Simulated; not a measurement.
# TiOs under pressure: fit and missing row

TiOs, Pm-3m, a = 3.062 Å. The structure is a COD entry; whether it is the stable form wasn't checked. The program: PBEsol, PAW, 420 eV, Γ-centred 14×14×14 mesh on 2 atoms, Gaussian smearing 0.10 eV; no spin polarisation. Cell and atoms are relaxed at each pressure, and no other structure is tried, so the rows at high pressure may lie past a change of phase.

| V (Å³/atom) | P (GPa) |
| --- | --- |
| ? | 59.99 |
| 13.085 | 30.00 |
| 13.648 | 15.00 |
| 13.956 | 8.00 |
| 14.198 | 3.01 |
| 14.355 | 0.00 |
| 14.522 | -3.00 |

Question: Take V0 = 14.355 Å³/atom, fit the third-order Birch–Murnaghan form to the other rows, and predict the missing volume.

Answer: With the Eulerian strain f = ½[(V0/V)^(2/3) − 1] and y = P/[3f(1 + 2f)^(5/2)], the form is the line y = B0 + 1.5 B0 (B0′ − 4) f. Rows (f, y): 0.03185, 269.1; 0.01712, 268.5; 0.00949, 268.1; 0.00368, 267.7; -0.00384, 265.5. Means f = 0.01166, y = 267.78; Σ(Δf)² = 0.0007461, ΣΔfΔy = 0.06587; the slope is their ratio. y = 266.8 + 88.28 f GPa, so B0 = 266.8 GPa and B0′ = 4 + 2 × (88.28)/(3 × 266.8) = 4.22. P = 59.99 GPa is met at f = 0.05634 (y = 271.77), so V = V0 (1 + 2f)^(−3/2) = 12.231 Å³/atom. The run gave 12.220 Å³/atom, so the fit is 0.011 Å³/atom too high, 0.48 % of the span of the series, against an rms of 0.001 Å³/atom on the fitted rows. The row lies outside the fitted range. A fourth-order term fitted to the same rows gives P = 59.04 GPa at this row's volume (the line 60.42, the run 59.99), no gain.

Spin–orbit coupling is left out, which can shift energies with elements as heavy as these.

Timing: 7 of the runs behind this (inputs of 2 atoms) took 13 to 21 s of wall time each (median 16 s), on one thread of Arm Neoverse V1 or Intel Xeon Platinum 8259CL (Skylake/Cascade Lake). For example: PBEsol cell relaxation, 20 s. Launch command: `dft run input.yaml --threads 1 --pin off --max-ram 2560MiB --backend cpu --events-out ev --progress --plain --runs-dir out`. The hosts were shared with other jobs. The program was a development build.
